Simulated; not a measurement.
A first try at a convergence test of the plane-wave cutoff of GaSb, space group I-4m2, using the program through its Python package.

The script reads `gasb.cif`:
```cif
data_GaSb
_cell_length_a 4.206322
_cell_length_b 4.206322
_cell_length_c 4.206322
_cell_angle_alpha 98.22223
_cell_angle_beta 98.22223
_cell_angle_gamma 135.55919
_symmetry_space_group_name_H-M 'P 1'
_symmetry_Int_Tables_number 1
loop_
_symmetry_equiv_pos_as_xyz
'x, y, z'
loop_
_atom_site_label
_atom_site_type_symbol
_atom_site_fract_x
_atom_site_fract_y
_atom_site_fract_z
Ga1 Ga    0.250000    0.750000    0.500000
Sb2 Sb    0.000000    0.000000    0.000000
```

Script `gasb.py`:
```python
"""Convergence of GaSb with the plane-wave cutoff."""

import csv
import warnings

import dft as az
from ase.io import read


def main() -> None:
    warnings.simplefilter("ignore", az.DeckWarning)

    atoms = read("gasb.cif")
    xtal = az.Crystal.from_ase(atoms)

    calc = xtal.calculation()
    calc = calc.occupations("Fixed").functional("r2scan")
    calc = calc.kpoints(6)

    rows = []
    for value in [250, 300, 350, 400, 450, 500]:
        report = calc.basis(value).run().report
        rows.append((value, report["free_energy_ev"] / len(report["lattice"]["sites"]), report["n_iterations"], report["n_pw"]))

    with open("ecut.csv", "w", newline="") as handle:
        writer = csv.writer(handle)
        writer.writerow(["cutoff (eV)", "F/atom (eV)", "iterations", "plane waves"])
        writer.writerows([round(v, 5) if isinstance(v, float) else v for v in row] for row in rows)

    # the last row is the reference
    for row in rows[:-1]:
        shift = 1000 * (row[1] - rows[-1][1])
        print(f"{row[0]}: {shift:+.2f} meV/atom" + ("  (within 2 meV)" if abs(shift) < 2 else ""))


if __name__ == "__main__":
    main()
```

```console
$ python gasb.py
RunWarning: iter 1: σ=0 fill of 14 bands saw a band overlap (occupied 11.7008 eV > unoccupied 6.7403 eV) — on an unconverged iterate often a transient of an unconverged empty band; one that stands at the close is told there (band_overlap_at_count); if the run fails to converge, the spectrum is likely genuinely [...]
RunWarning: the bands overlap at the fill by count (14 filled at each k-point of a channel): the highest filled level, 11.713000 eV at k-index 3, stands 4.9305 eV over the lowest empty one, 6.782549 eV at k-index 25, so that a fill of the lowest levels lies lower and no gap is reported. A metal, or a carrier in a [...]
250: +1233.42 meV/atom
300: +106.01 meV/atom
350: +6.26 meV/atom
400: +2.64 meV/atom
450: +1.13 meV/atom  (within 2 meV)
```
(Warnings from the package without file and line, shortened, repeats left out.)

No error stopped it. What is wrong with the input all the same?

The fault: fixed occupations, though the bands overlap at this level of theory. The correction:

```diff
--- before
+++ after
@@ -16,3 +16,3 @@
     calc = xtal.calculation()
-    calc = calc.occupations("Fixed").functional("r2scan")
+    calc = calc.occupations("fermi_dirac", width=0.05).functional("r2scan")
     calc = calc.kpoints(6)
```

After the fix:

Running `python gasb.py` prints:
```text
250: +1232.56 meV/atom
300: +105.57 meV/atom
350: +6.23 meV/atom
400: +2.65 meV/atom
450: +1.14 meV/atom  (within 2 meV)
```

File `ecut.csv` afterwards:
```csv
cutoff (eV),F/atom (eV),iterations,plane waves
250,-5143.38027,7,429
300,-5144.50726,7,557
350,-5144.6066,6,737
400,-5144.61018,6,885
450,-5144.6117,6,1045
500,-5144.61283,7,1253
```

What to keep in mind:
- The mesh is modest for a metal, so energies can be off by several to tens of meV an atom and pressures by half a GPa or more; differences at equal mesh fare better.
- This cell is a computed structure, which may not be the phase found in nature.
- Shifts are counted from the last row, which is itself no proven limit.
- The script silences the warnings on its input, which a real study should read.
- Hardware and time: 22 s on 1 thread of Arm Neoverse V2, on a shared host, peak memory 0.55 GiB.
